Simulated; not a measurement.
A 4-atom cell of AlGaP2 (P-4m2) from a materials database, relaxed with r2SCAN, was run in a PAW code under altered settings. All numbers are computed, without spin polarisation but where a row says otherwise.

```
CELL_PARAMETERS angstrom
3.86789 0.00000 0.00000
0.00000 3.86789 0.00000
0.00000 0.00000 5.45871
ATOMIC_POSITIONS crystal
Al 0.50000 0.50000 0.50000
Ga 0.00000 0.00000 0.00000
P 0.00000 0.50000 0.25019
P 0.50000 0.00000 0.74981
```

The base run's other keys:
```yaml
kpoints:
  mp_grid: { grid: [4, 4, 2] }
hamiltonian:
  xc: hse06
scf:
  occupations: { method: fixed }
  n_extra_bands: 5
```

It takes 14 iterations with 1611 plane waves at 420 eV and 12 k points, and leaves a mean stress of +0.37 GPa. The gap over this mesh is 2.296 eV. It ran on 4 threads of Arm Neoverse N1 (shared host).

Outcomes, with energy and stress as changes against the base:
```tsv
setting	outcome	ΔF (meV/atom)	Δ mean stress (GPa)	gap on the mesh (eV)	iterations	wall time
PBE hybrid, exx coeff 0.75, omega 0.5 1/Å	converged	–	-1.0	2.514	18	20 s
PBE hybrid, exx coeff 0.75, omega 0.2078 1/Å	converged	–	-2.8	3.766	19	20 s
scf.exx.singularity: none	converged	-3.8	-0.1	2.299	14	16 s
kpoints.mp_grid.grid: [8, 8, 1]	converged	-40	-0.2	2.341	14	25 s
```
A dash marks a value that wasn't obtained or can't be compared. Stress is positive in compression. The base took 16 s. The base's mesh is coarse for a hybrid, so its own values aren't converged.

- PBE hybrid, exx coeff 0.75, omega 0.5 1/Å. That is 75 % exact exchange, screened with ω = 0.5 1/Å, against HSE06's 25 % screened at 0.208 1/Å. The mean stress moves by -1.0 GPa and the gap on the mesh by +0.219 eV (to 2.514). Totals of different functionals aren't comparable.
- PBE hybrid, exx coeff 0.75, omega 0.2078 1/Å. That is 75 % exact exchange, screened with ω = 0.2078 1/Å, against HSE06's 25 % screened at 0.208 1/Å. The mean stress moves by -2.8 GPa and the gap on the mesh by +1.471 eV (to 3.766). Totals of different functionals aren't comparable. The program warns that on this mesh the truncation of the exchange isn't bounded, so part of the change can be an error of the mesh.
- scf.exx.singularity: none. The free energy moves by -3.8 meV an atom, the mean stress by -0.1 GPa and the gap on the mesh by +0.004 eV (to 2.299). The result is sensitive to this setting.
- kpoints.mp_grid.grid: [8, 8, 1]. The free energy moves by -40 meV an atom, the mean stress by -0.2 GPa (single components by up to 5.8) and the gap on the mesh by +0.045 eV (to 2.341). The mesh is too coarse.

The program warns that its thresholds are loose for a hybrid's stress.

The meshes of the hybrids are coarse, so their gaps aren't converged to the digits shown.
